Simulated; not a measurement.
**Cu3Pt: the effect of functional**

The system is Cu3Pt.

```
CELL_PARAMETERS angstrom
3.63426 0.00000 0.00000
0.00000 3.63426 0.00000
0.00000 0.00000 3.63426
ATOMIC_POSITIONS crystal
Pt 0.00000 0.00000 0.00000
Cu 0.50000 0.50000 0.00000
Cu 0.50000 0.00000 0.50000
Cu 0.00000 0.50000 0.50000
```

The cell isn't the ideal one: volume scaled by 0.94.

Alike in all runs:

| Property | Result |
| --- | --- |
| Program | unnamed code |
| Task | single point |
| Potentials or basis | built-in PAW |
| k mesh | 7 × 7 × 7 |
| Occupations | fermi-dirac, width 0.05 eV |
| Spin | no spin polarisation |

```tsv
functional	cutoff	pressure (GPa)
LDA	420 eV (not typed: the program's choice for these potentials)	?
PBEsol	420 eV (not typed: the program's choice for these potentials)	6.0
r2SCAN	500 eV (not typed: the program's choice for these potentials)	8.9
```

Question: What does the run with functional LDA give?

Answer: Pressure -0.6 GPa.

Caveats: the PAW data sets come from PBE, with cores solved anew for the run's functional, which leaves a small shift of forces and pressure.

Wall time of the runs with 4 atoms in the input: LDA single point, 2.5 s; PBEsol single point, 4.7 s; r2SCAN single point, 7.3 s. They ran on one thread of Intel Xeon at 2.3 GHz. The times give a sense of scale, and aren't a controlled comparison. The hosts were shared, and the program was a development build.
